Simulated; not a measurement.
## Does relaxation matter for the field gradients of WS2 with hydrogen replacing S?

Start: a supercell of WS2 (space group P6_3/mmc) built from a COD entry (the entry's cell lengths or inner coordinates differ somewhat from later room-temperature determinations), with all atoms left at the host's positions.

```
CELL_PARAMETERS angstrom
6.36000 0.00000 0.00000
-4.77000 8.26188 0.00000
0.00000 0.00000 12.50000
ATOMIC_POSITIONS crystal
W 0.16667 0.22222 0.25000
W 0.16667 0.55556 0.25000
W 0.16667 0.88889 0.25000
W 0.66667 0.22222 0.25000
W 0.66667 0.55556 0.25000
W 0.66667 0.88889 0.25000
W 0.33333 0.11111 0.75000
W 0.33333 0.44444 0.75000
W 0.33333 0.77778 0.75000
W 0.83333 0.11111 0.75000
W 0.83333 0.44444 0.75000
W 0.83333 0.77778 0.75000
H 0.16667 0.22222 0.62500
S 0.16667 0.55556 0.62500
S 0.16667 0.88889 0.62500
S 0.66667 0.22222 0.62500
S 0.66667 0.55556 0.62500
S 0.66667 0.88889 0.62500
S 0.33333 0.11111 0.12500
S 0.33333 0.44444 0.12500
S 0.33333 0.77778 0.12500
S 0.83333 0.11111 0.12500
S 0.83333 0.44444 0.12500
S 0.83333 0.77778 0.12500
S 0.16667 0.22222 0.87500
S 0.16667 0.55556 0.87500
S 0.16667 0.88889 0.87500
S 0.66667 0.22222 0.87500
S 0.66667 0.55556 0.87500
S 0.66667 0.88889 0.87500
S 0.33333 0.11111 0.37500
S 0.33333 0.44444 0.37500
S 0.33333 0.77778 0.37500
S 0.83333 0.11111 0.37500
S 0.83333 0.44444 0.37500
S 0.83333 0.77778 0.37500
```

Sites (sets of like atoms) are named by element and the number of their first atom in this list.

Computed with an electronic-structure code: DFT, PBE, plane waves and PAW, scalar-relativistic, 420 eV cutoff, Γ-centred 4×3×2 k-points, Fermi–Dirac smearing 0.01 eV, cell charge +1.

The largest force at the start is 1.8 eV/Å. Relaxing the ions at fixed cell moves them by 0.559 Å at most (atom 13, H) and 0.099 Å rms.

```
site  atom  moved (Å)            first shell before                  first shell after  V_zz before (10²¹ V/m²)  η before
  W5     5      0.004                 6 S at 2.41 Å                      6 S at 2.41 Å                   -17.26      0.00
  W7     7      0.036  5 S at 2.41 Å, 1 H at 2.41 Å  1 H at 2.06 Å, 5 S at 2.40–2.43 Å                    -26.1      0.96
  W8     8      0.034  1 H at 2.41 Å, 5 S at 2.41 Å  1 H at 2.06 Å, 5 S at 2.40–2.41 Å                    -26.4      0.87
 W10    10      0.040  5 S at 2.41 Å, 1 H at 2.41 Å  1 H at 2.05 Å, 5 S at 2.40–2.43 Å                    -26.3      0.96
 W12    12      0.050                 6 S at 2.41 Å                 6 S at 2.41–2.44 Å                   -19.38      0.07
   H    13      0.559                 3 W at 2.41 Å                 3 W at 2.05–2.06 Å                   -0.044      0.23
 S16    16      0.028                 3 W at 2.41 Å                 3 W at 2.40–2.43 Å                    -3.88      0.36
 S18    18      0.074                 3 W at 2.41 Å                 3 W at 2.41–2.43 Å                    -4.29      0.20
 S25    25      0.018                 3 W at 2.41 Å                      3 W at 2.41 Å                    -3.50      0.02
 S28    28      0.043                 3 W at 2.41 Å                      3 W at 2.42 Å                    -6.37      0.50
```

Problem. What are V_zz and η after the relaxation?

Solution. 

```csv
site,atom,V_zz after,η after,change of V_zz
W5,5,-17.00,0.00,+0.26
W7,7,-21.4,0.90,+4.74
W8,8,-22.2,0.76,+4.24
W10,10,-21.5,0.89,+4.77
W12,12,-18.59,0.21,+0.79
H,13,-0.24,0.13,-0.20
S16,16,-3.72,0.12,+0.16
S18,18,-3.97,0.10,+0.32
S25,25,-3.84,0.02,-0.34
S28,28,-6.26,0.34,+0.11
```

The largest change of V_zz is on W10, from -26.3 to -21.5. In per cent, |V_zz| changes by -18 to -1 on W, -7 to +10 on S (all sites that start above 2). Where |V_zz| stays above 0.1, η moves most on S16, from 0.36 to 0.12. The table leaves out 23 of the 33 sites, with |V_zz| up to 20.58; their tensors move by 1.76 at most along any direction. The statements above cover all sites. The host's own positions weren't relaxed first, so part of the change far from the defect can be the host's relaxation.

The run isn't spin-polarised, and a state with spin may lie lower. The defect repeats with the cell of 36 atoms, so it feels its images: sites between two images don't show the values beside a lone defect, and zeros or small values of η there can come from the images' arrangement. S and W carry a gradient in the pure host already, so the values there aren't the defect's effect alone. The shape of the repeated cell lowers the symmetry of the defect's site from 3m to 1, so η and the spread among like neighbours partly reflect the cell. A uniform background compensates the cell's charge. The defect cell has no gap above 0.1 eV on its mesh, so the values can hang on the smearing and the k-mesh. Without spin–orbit coupling the gradients at and beside W can be off by some per cent, at some sites by far more.
Before: The neighbours have not yet relaxed around the defect (largest force 1.8 eV/Å), and relaxing can change the values around it severalfold.

Timing: of two timed runs behind this (inputs of 36 atoms), the shorter took 83 s of wall time and the longer 7.1 min, on 4 threads of Arm Neoverse V2. Launch command: `dft run input.yaml --threads 4 --pin off --max-ram 8192MiB --backend cpu --events-out ev --progress --plain --runs-dir out`. The machines were shared, and the program was a development build.
